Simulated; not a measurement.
The system is Sn2Ir.

```xyz
3
Lattice="0.0000 3.1690 3.1690 3.1690 0.0000 3.1690 3.1690 3.1690 0.0000" Properties=species:S:1:pos:R:3 pbc="T T T"
Ir    0.0000    0.0000    0.0000
Sn    4.7535    4.7535    4.7535
Sn    1.5845    1.5845    1.5845
```

- Program: an electronic-structure code
- Task: single point
- Functional: PBEsol
- Potentials or basis: all-electron LAPW, scalar-relativistic
- Cutoff: 273 eV (chosen from the basis error)
- Basis error allowed: 0.001 eV/atom
- k mesh: 7 × 7 × 7
- Occupations: fermi-dirac, width 0.05 eV
- Spin: no spin polarisation

On this cell: pressure 0.2 GPa; largest force zero by symmetry; band gap on the k mesh none (metal or under the smearing width).

The same run follows on a disturbed copy (atoms moved at random, drawn with an rms of 0.05 Å):

```xyz
3
Lattice="0.0000 3.1690 3.1690 3.1690 0.0000 3.1690 3.1690 3.1690 0.0000" Properties=species:S:1:pos:R:3 pbc="T T T"
Ir    0.0261   -0.0597   -0.0051
Sn    4.7025    4.7392    4.7756
Sn    1.5956    1.5627    1.5994
```

Problem. What does the disturbed cell give?

Solution. The energy (extrapolated to zero smearing) moves by +9.8 meV/atom; pressure 0.5 GPa; largest force 0.555 eV/Å; band gap on the k mesh none (metal or under the smearing width).

Forces on the atoms (eV/Å):
```
Ir  -0.385  0.326  0.152
Sn   0.517 -0.184 -0.079
Sn  -0.133 -0.143 -0.073
```

Stress tensor (GPa, compression positive):
```
 0.58 -0.09  0.01
-0.09  0.41 -0.95
 0.01 -0.95  0.44
```

Of two timed runs behind this (PBEsol single point; inputs of 3 atoms), the shorter took 11 s of wall time and the longer 2.9 min, on 2 threads of Arm Neoverse V1. Launch command: `dft run input.yaml --threads 2 --pin off --max-ram 8192MiB --backend cpu --events-out ev --progress --plain --runs-dir out`. The hosts were shared, so the times are rough. The program was a development build.
